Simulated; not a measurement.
# ZrB: LDA, GGA and meta-GGA on one cell, part 2 of 2

How much do pressure and electronic structure of ZrB hang on the functional? The cell is held and solved under LDA, PBEsol, r²SCAN. Some runs scale the volume too.

Several functionals; a database cell (COD). The steps go on from the part before.

**7. PBEsol, PAW, volume × 1.04**

input.yaml reads:

```yaml
crystal:
  lattice:
    - [0.0, 2.3555956139, 2.3555956139]
    - [2.3555956139, 0.0, 2.3555956139]
    - [2.3555956139, 2.3555956139, 0.0]
  atoms:
    - { symbol: Zr, position: [0.0, 0.0, 0.0] }
    - { symbol: B, position: [0.5, 0.5, 0.5] }
kpoints:
  mp_grid: { grid: [14, 14, 14] }
scf:
  occupations: { method: fermi_dirac, width: 0.05 }
hamiltonian:
  xc: pbesol
  pseudopotentials: { kind: paw }
output:
  forces: true
  stress: true
  eigenvalues: true
  efg: { contact_densities: true }
```

Command:

```bash
$ dft run input.yaml --threads 1 --pin off --max-ram 2048MiB --backend cpu --events-out ev --progress --plain --runs-dir out
```

What it wrote, cut to the lines that bear on the results:

```text
Zr: output.efg is read without spin–orbit coupling, which moves field gradients at and beside such atoms by some per cent and up to a factor of two; PAW files take it under magnetization.noncollinear and magnetization.spin_orbit
[...]
Pseudopotentials: kind: paw
Pseudopotential: Zr, paw, valence charge 12, recommended cutoff 420 eV (normal)
Pseudopotential: B, paw, valence charge 3, recommended cutoff 420 eV (normal)
Functional definition: PBEsol
[...]
Crystal: 2 atoms, lattice volume = 26.142 Å³
Basis set: ecut = 420 eV, 531 PW (Γ), exchange–correlation on 48×48×48 points (8 copies of the dense FFT grid, shifted against one another)
Bands: 12, of which v1, the nominal top of the filled ones, is band 8 counted from 1 (7 counted from 0)
Symmetry: 48 space group operations
Space group: Fm-3m (ITA 225), of the structure as read, at distance tolerance 3.0e-5 Å
k-points: 104 of 2744
[...]
Fermi energy:    13.819870 eV
[...]
--- Forces (eV/Å), atoms counted from 1 ---
  atom   1  Zr    -0.00000000     0.00000000    -0.00000000
  atom   2  B      0.00000000    -0.00000000     0.00000000
[...]
--- Stress (GPa, compression-positive) ---
       19.270808       0.000000      -0.000000
        0.000000      19.270808      -0.000000
       -0.000000       0.000000      19.270808
  P = ⅓ Tr σ = 19.2708 GPa (192.708 kbar)
--- PAW observables at the nuclei: V_zz in 10²¹ V/m², potentials from the cell's mean, atoms counted from 1 ---
  atom   1  Zr V_zz =    +0.000000   η = 0.0000   by run symmetry: forbidden
            electrostatic potential = -5930.359795 V   contact ρ = 489716.663658 e/Å³
  atom   2  B  V_zz =    -0.000000   η = 0.0000   by run symmetry: forbidden
            electrostatic potential = -333.191124 V   contact ρ = 484.350592 e/Å³
--- Band table (eV; the first three rows and the last of 104) ---
  k-point 0: bands = ["-32.9948", "-10.7961", "-10.7961", "-10.7961", "5.5767", "15.6803", "15.6803", "15.6803", "17.3868", "17.3868", "17.5816", "17.5816"]
[...]
```

It took 3.8 s on 1 thread of Arm Neoverse V1, shared host; peak memory 0.36 GiB.

This run gives: pressure 19.27 GPa; no gap.

**8. r²SCAN, LAPW**

input.yaml reads:

```yaml
crystal:
  lattice:
    - [0.0, 2.325, 2.325]
    - [2.325, 0.0, 2.325]
    - [2.325, 2.325, 0.0]
  atoms:
    - { symbol: Zr, position: [0.0, 0.0, 0.0] }
    - { symbol: B, position: [0.5, 0.5, 0.5] }
kpoints:
  mp_grid: { grid: [14, 14, 14] }
  band_path:
    path:
      - [0.0, 0.0, 0.0]
      - [0.5, 0.0, 0.5]
      - [0.625, 0.25, 0.625]
      - [0.375, 0.375, 0.75]
      - [0.0, 0.0, 0.0]
      - [0.5, 0.5, 0.5]
      - [0.5, 0.25, 0.75]
      - [0.5, 0.0, 0.5]
    npoints: 5
scf:
  occupations: { method: fermi_dirac, width: 0.05 }
hamiltonian:
  xc: r2scan
  pseudopotentials: { kind: all_electron, lapw: { basis_error: 0.00025 } }
output:
  forces: true
  stress: true
  eigenvalues: true
```

Command:

```bash
$ dft run input.yaml --threads 1 --pin off --max-ram 2048MiB --backend cpu --events-out ev --progress --plain --runs-dir out
```

What it wrote, cut to the lines that bear on the results:

```text
LAPW: plane waves up to 8.680 Å⁻¹, error target 2.5e-4 eV per atom; small_component_spin mean_spin; B in spheres of 0.994 Å, 5 of its electrons in bands, Dirac shells []; Zr in spheres of 1.331 Å, 30 of its electrons in bands, Dirac shells []
[...]
[... 3 set-up lines as earlier in the session ...]
Functional definition: r2SCAN
[...]
Crystal: 2 atoms, lattice volume = 25.136 Å³
Basis set: ecut = 287.0617888096877 eV, 283 PW (Γ), exchange–correlation at level 3
Bands: 22, of which v1, the nominal top of the filled ones, is band 18 counted from 1 (17 counted from 0)
[... 2 set-up lines as earlier in the session ...]
k-points: 104 of 2744
[...]
the basis was enlarged: its passes take 6.1 MiB over the memory plan, 1 of 1 planned eigensolver slots
[...]
SCF iter   2: F=-98619.732773 eV  HF=-98619.732773 eV  |F-HF|=4.84e-8  |Δ(HF+E_count)|=   1.46e-7  Δρ=6.44e-6  dr2=3.12e-9  dr2_τ=1.14e-9  ethr=2.55e-11  ⟨swp⟩=3.5  Hψ=8443  notcnv=0
[...]
the run goes on from the SCF that solved its state again
NSCF: frozen V_eff on 36 k-points
SCF converged after 11 iterations
Free energy (F): -98619.732773 eV
[...]
E sigma→0 (E₀):  -98619.728896 eV
Entropy (-TS):   -0.007755 eV (-3.877 meV/atom)
Fermi energy:    16.271504 eV
[...]
--- Forces (eV/Å), atoms counted from 1 ---
  atom   1  Zr    -0.00000000    -0.00000000    -0.00000000
  atom   2  B      0.00000000    -0.00000000     0.00000000
[...]
--- Stress (GPa, compression-positive) ---
       36.643988      -0.000000      -0.000000
       -0.000000      36.643988       0.000000
       -0.000000       0.000000      36.643988
  P = ⅓ Tr σ = 36.6440 GPa (366.440 kbar)
--- Band table (eV; the first three rows and the last of 104) ---
[... band rows left out ...]
[...]
```

It took 48 s on 1 thread of Arm Neoverse V1, shared host; peak memory 0.51 GiB.

This run gives: pressure 36.64 GPa; no gap.

**9. r²SCAN, PAW**

input.yaml, as its differences from that of step 8:

```diff
@@ -25,3 +25,3 @@
   xc: r2scan
-  pseudopotentials: { kind: all_electron, lapw: { basis_error: 0.00025 } }
+  pseudopotentials: { kind: paw }
 output:
@@ -30 +30,6 @@
   eigenvalues: true
+  efg: { contact_densities: true }
+  write_density: true
+  write_potential: true
+  elf: true
+  volumetric_format: npy
```

Command:

```bash
$ dft run input.yaml --threads 1 --pin off --max-ram 2048MiB --backend cpu --events-out ev --progress --plain --runs-dir out
```

What it wrote, cut to the lines that bear on the results:

```text
Zr: output.efg is read without spin–orbit coupling, which moves field gradients at and beside such atoms by some per cent and up to a factor of two; PAW files take it under magnetization.noncollinear and magnetization.spin_orbit
[...]
[... 1 set-up line as earlier in the session ...]
Pseudopotential: Zr, paw, valence charge 12, recommended cutoff 500 eV (meta_gga)
Pseudopotential: B, paw, valence charge 3, recommended cutoff 500 eV (meta_gga)
[... 1 set-up line as earlier in the session ...]
[...]
Crystal: 2 atoms, lattice volume = 25.136 Å³
Basis set: ecut = 500 eV, 609 PW (Γ), exchange–correlation on 96×96×96 points (64 copies of the dense FFT grid, shifted against one another)
Bands: 12, of which v1, the nominal top of the filled ones, is band 8 counted from 1 (7 counted from 0)
[... 2 set-up lines as earlier in the session ...]
k-points: 104 of 2744
[...]
Fermi energy:    14.547819 eV
[...]
--- Forces (eV/Å), atoms counted from 1 ---
  atom   1  Zr    -0.00000000     0.00000000    -0.00000000
  atom   2  B      0.00000000    -0.00000000     0.00000000
[...]
--- Stress (GPa, compression-positive) ---
       36.606324      -0.000000       0.000000
       -0.000000      36.606324      -0.000000
       -0.000000       0.000000      36.606324
  P = ⅓ Tr σ = 36.6063 GPa (366.063 kbar)
--- PAW observables at the nuclei: V_zz in 10²¹ V/m², potentials from the cell's mean, atoms counted from 1 ---
  atom   1  Zr V_zz =    -0.000000   η = 0.0000   by run symmetry: forbidden
            electrostatic potential = -5930.801697 V   contact ρ = 490165.637682 e/Å³
  atom   2  B  V_zz =    +0.000000   η = 0.0000   by run symmetry: forbidden
            electrostatic potential = -334.212041 V   contact ρ = 487.853947 e/Å³
--- Band table (eV; the first three rows and the last of 104) ---
  k-point 0: bands = ["-33.8475", "-10.8808", "-10.8808", "-10.8808", "5.6419", "16.7317", "16.7317", "16.7317", "18.4196", "18.4196", "18.5593", "18.5593"]
[...]
```

It took 8.5 s on 1 thread of Arm Neoverse V1, shared host; peak memory 0.41 GiB.

Result: pressure 36.61 GPa; no gap.

**10. r²SCAN, LAPW, volume × 0.96**

input.yaml reads:

```yaml
crystal:
  lattice:
    - [0.0, 2.2935772291, 2.2935772291]
    - [2.2935772291, 0.0, 2.2935772291]
    - [2.2935772291, 2.2935772291, 0.0]
  atoms:
    - { symbol: Zr, position: [0.0, 0.0, 0.0] }
    - { symbol: B, position: [0.5, 0.5, 0.5] }
kpoints:
  mp_grid: { grid: [14, 14, 14] }
scf:
  occupations: { method: fermi_dirac, width: 0.05 }
hamiltonian:
  xc: r2scan
  pseudopotentials: { kind: all_electron, lapw: { basis_error: 0.00025 } }
output:
  forces: true
  stress: true
  eigenvalues: true
```

Command:

```bash
$ dft run input.yaml --threads 1 --pin off --max-ram 2048MiB --backend cpu --events-out ev --progress --plain --runs-dir out
```

What it wrote, cut to the lines that bear on the results:

```text
LAPW: plane waves up to 8.793 Å⁻¹, error target 2.5e-4 eV per atom; small_component_spin mean_spin; B in spheres of 0.981 Å, 5 of its electrons in bands, Dirac shells []; Zr in spheres of 1.312 Å, 30 of its electrons in bands, Dirac shells []
[...]
[... 4 set-up lines as earlier in the session ...]
[...]
Crystal: 2 atoms, lattice volume = 24.131 Å³
Basis set: ecut = 294.55946968403936 eV, 283 PW (Γ), exchange–correlation at level 3
Bands: 22, of which v1, the nominal top of the filled ones, is band 18 counted from 1 (17 counted from 0)
[... 2 set-up lines as earlier in the session ...]
k-points: 104 of 2744
[...]
the basis was enlarged: its passes take 5.8 MiB over the memory plan, 1 of 1 planned eigensolver slots
[...]
SCF iter   2: F=-98619.463931 eV  HF=-98619.463931 eV  |F-HF|=5.09e-8  |Δ(HF+E_count)|=   1.53e-7  Δρ=6.49e-6  dr2=2.43e-9  dr2_τ=1.16e-9  ethr=2.10e-11  ⟨swp⟩=3.8  Hψ=8540  notcnv=0
[...]
the run goes on from the SCF that solved its state again
SCF converged after 11 iterations
Free energy (F): -98619.463931 eV
[...]
E sigma→0 (E₀):  -98619.460138 eV
Entropy (-TS):   -0.007586 eV (-3.793 meV/atom)
Fermi energy:    16.994458 eV
[...]
--- Forces (eV/Å), atoms counted from 1 ---
  atom   1  Zr    -0.00000000     0.00000000    -0.00000000
  atom   2  B      0.00000000    -0.00000000    -0.00000000
[...]
--- Stress (GPa, compression-positive) ---
       49.399960       0.000000       0.000000
        0.000000      49.399960      -0.000000
        0.000000      -0.000000      49.399960
  P = ⅓ Tr σ = 49.4000 GPa (494.000 kbar)
--- Band table (eV; the first three rows and the last of 104) ---
[... band rows left out ...]
[...]
```

Run time: 45 s. Hardware: 1 thread of Arm Neoverse V1, shared host; peak memory 0.5 GiB.

Result: pressure 49.40 GPa; no gap.

**11. r²SCAN, PAW, volume × 0.96**

input.yaml, as its differences from that of step 10:

```diff
@@ -14,3 +14,3 @@
   xc: r2scan
-  pseudopotentials: { kind: all_electron, lapw: { basis_error: 0.00025 } }
+  pseudopotentials: { kind: paw }
 output:
@@ -19 +19,2 @@
   eigenvalues: true
+  efg: { contact_densities: true }
```

Command:

```bash
$ dft run input.yaml --threads 1 --pin off --max-ram 2048MiB --backend cpu --events-out ev --progress --plain --runs-dir out
```

What it wrote, cut to the lines that bear on the results:

```text
Zr: output.efg is read without spin–orbit coupling, which moves field gradients at and beside such atoms by some per cent and up to a factor of two; PAW files take it under magnetization.noncollinear and magnetization.spin_orbit
[...]
[... 4 set-up lines as earlier in the session ...]
[...]
Crystal: 2 atoms, lattice volume = 24.131 Å³
Basis set: ecut = 500 eV, 609 PW (Γ), exchange–correlation on 96×96×96 points (64 copies of the dense FFT grid, shifted against one another)
Bands: 12, of which v1, the nominal top of the filled ones, is band 8 counted from 1 (7 counted from 0)
[... 2 set-up lines as earlier in the session ...]
k-points: 104 of 2744
[...]
Fermi energy:    15.199083 eV
[...]
--- Forces (eV/Å), atoms counted from 1 ---
  atom   1  Zr    -0.00000000     0.00000000     0.00000000
  atom   2  B      0.00000000    -0.00000000     0.00000000
[...]
--- Stress (GPa, compression-positive) ---
       49.360280       0.000000      -0.000000
        0.000000      49.360280      -0.000000
        0.000000      -0.000000      49.360280
  P = ⅓ Tr σ = 49.3603 GPa (493.603 kbar)
--- PAW observables at the nuclei: V_zz in 10²¹ V/m², potentials from the cell's mean, atoms counted from 1 ---
  atom   1  Zr V_zz =    +0.000000   η = 0.0000   by run symmetry: forbidden
            electrostatic potential = -5931.888392 V   contact ρ = 490167.028831 e/Å³
  atom   2  B  V_zz =    -0.000000   η = 0.0000   by run symmetry: forbidden
            electrostatic potential = -335.140612 V   contact ρ = 488.024554 e/Å³
--- Band table (eV; the first three rows and the last of 104) ---
  k-point 0: bands = ["-33.0072", "-10.0034", "-10.0034", "-10.0034", "6.2555", "17.4312", "17.4312", "17.4312", "19.2340", "19.2340", "19.3288", "19.3288"]
[...]
```

It took 6.8 s on 1 thread of Arm Neoverse V1, shared host; peak memory 0.4 GiB.

This run gives: pressure 49.36 GPa; no gap.

**12. Comparison**

| run | pressure (GPa) | SCF cycles, by the record's count |
| --- | --- | --- |
| LDA, LAPW | 25.32 | 9 |
| LDA, PAW | 25.28 | 7 |
| PBEsol, LAPW | 29.42 | 9 |
| PBEsol, PAW | 29.39 | 6 |
| PBEsol, LAPW, volume × 1.04 | 19.30 | 9 |
| PBEsol, PAW, volume × 1.04 | 19.27 | 6 |
| r²SCAN, LAPW | 36.64 | 11 |
| r²SCAN, PAW | 36.61 | 6 |
| r²SCAN, LAPW, volume × 0.96 | 49.40 | 11 |
| r²SCAN, PAW, volume × 0.96 | 49.36 | 6 |

**13. Summary of results**

This closing draws on all 2 parts.

```
                             quantity      value
                 pressure, LDA (LAPW)  25.32 GPa
              pressure, PBEsol (LAPW)  29.42 GPa
              pressure, r²SCAN (LAPW)  36.64 GPa
pressure, PBEsol, LAPW, volume × 1.04  19.30 GPa
pressure, r²SCAN, LAPW, volume × 0.96  49.40 GPa
```

**Reading.** LAPW pressures run LDA (25.3 GPa) < PBEsol (29.4 GPa) < r²SCAN (36.6 GPa); a lower pressure means a smaller equilibrium volume. Over the pairs set side by side here (LDA, PBEsol, PBEsol, r²SCAN, r²SCAN), PAW stays within 0.05 GPa of LAPW.
